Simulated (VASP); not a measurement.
RbCl:

```xyz
2
Lattice="3.9360 0.0000 0.0000 0.0000 3.9360 0.0000 0.0000 0.0000 3.9360" Properties=species:S:1:pos:R:3 pbc="T T T"
Rb    0.0000    0.0000    0.0000
Cl    1.9680    1.9680    1.9680
```

Measurements of this composition are mostly on another form, of space group No. 225.

Base run:

```yaml
Program: VASP 6.6.1
Functional: BLYP
Potentials_or_basis: VASP PAW PBE potentials, release 64 (Rb_sv, Cl)
Cutoff: 520 eV
k_mesh: 7 × 7 × 7
Occupations: fermi-dirac, width 0.05 eV
Spin: no spin polarisation
```

Its results: band gap on the k mesh 5.05 eV, indirect (least direct gap 5.12 eV).

**Question.** The run is repeated on the same cell with these changes: functional from BLYP to AM05. What comes out?

**Answer.** Band gap on the k mesh 4.97 eV, indirect (least direct gap 5.04 eV).

Wall-clock times with 2 atoms in the input: AM05 band structure, 39 s; BLYP band structure, 46 s. They ran on one MPI rank of Intel Xeon 6975P-C (Granite Rapids). Each time covers all that its run computed. The hosts were shared with other jobs.
